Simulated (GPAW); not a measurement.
Crystal: Sn.

```
CELL_PARAMETERS angstrom
0.00000 3.23334 3.23334
3.23334 0.00000 3.23334
3.23334 3.23334 0.00000
ATOMIC_POSITIONS crystal
Sn 0.75000 0.75000 0.75000
Sn 0.50000 0.50000 0.50000
```

This isn't the form of Sn at room conditions, which is tetragonal (white tin).

```yaml
Program: GPAW 26.7.0
Task: relaxation of cell and atoms
Functional: BLYP
Dispersion: D3(BJ)
Potentials_or_basis: PAW data sets generated in the run's folder for this functional
Cutoff: 600 eV
Basis: pw
k_mesh: 7 × 7 × 7
Occupations: fermi-dirac, width 0.05 eV
Spin: no spin polarisation
```

At the start: pressure 2.1 GPa; volume 33.80 Å³/atom.

Problem. Where does the relaxation end?

Solution. Over 4 steps the energy falls by 10.8 meV/atom and the volume is 35.54 Å³/atom (+5.1 %); space group Fd-3m (No. 227, to 0.05 Å).

The path:
```
step  energy change (eV)  largest force (eV/Å)  pressure (GPa)  volume (Å³)
   1              0.0000                0.0000            2.12        67.61
   2             -0.0077                0.0000            1.67        68.26
   3             -0.0215                0.0000            0.13        70.85
   4             -0.0216                0.0000            0.01        71.08
```

Final structure:
```
CELL_PARAMETERS angstrom
0.00000 3.28775 3.28775
3.28775 0.00000 3.28775
3.28775 3.28775 0.00000
ATOMIC_POSITIONS crystal
Sn 0.75000 0.75000 0.75000
Sn 0.50000 0.50000 0.50000
```

Caveat: the real-space grid changes only in steps as the cell moves; pairwise dispersion overbinds metals, which lowers pressure and volume.

Run time: the BLYP+D3(BJ) cell relaxation behind this (2 atoms in its input) took 78 s of wall time on one thread of Arm Neoverse V1. The host was shared with other jobs, which can slow a run.
